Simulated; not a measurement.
**P: the effect of functional**

The system is P, a slab with vacuum.

```
CELL_PARAMETERS angstrom
3.28373 0.00000 0.00000
0.00000 34.85703 0.00000
0.00000 0.00000 4.63208
ATOMIC_POSITIONS crystal
P 0.50000 0.97026 0.90785
P 0.50000 0.02974 0.09215
P 0.00000 0.02974 0.40785
P 0.00000 0.97026 0.59215
```

The slab is cut from a database's or a generator's crystal, which needn't be the stable form of the element.

Alike in all runs:

```yaml
Program: an electronic-structure code
Task: band structure
Potentials_or_basis: all-electron LAPW, scalar-relativistic
Basis_error_allowed: 0.002 eV/atom
k_mesh: 8 × 1 × 6
Occupations: fermi-dirac, width 0.05 eV
Spin: no spin polarisation
```

```csv
functional,cutoff,gap on the mesh (eV),largest force (eV/Å)
PBEsol,224 eV (chosen from the basis error),0.89,0.27
LDA,224 eV (chosen from the basis error),0.85,0.17
r2SCAN,223 eV (chosen from the basis error),?,?
```

Problem. What does the run with functional r2SCAN give?

Solution. gap on the mesh 1.11 eV; largest force 0.10 eV/Å.

Runs at the PBE level aren't shown here.

Wall-clock times with 4 atoms in the input: PBEsol band structure, 75 s; LDA band structure, 78 s; r2SCAN band structure, 84 s. They ran on 2 threads of Arm Neoverse V1. Each time covers all that its run computed. The hosts were shared, and the program was a development build.
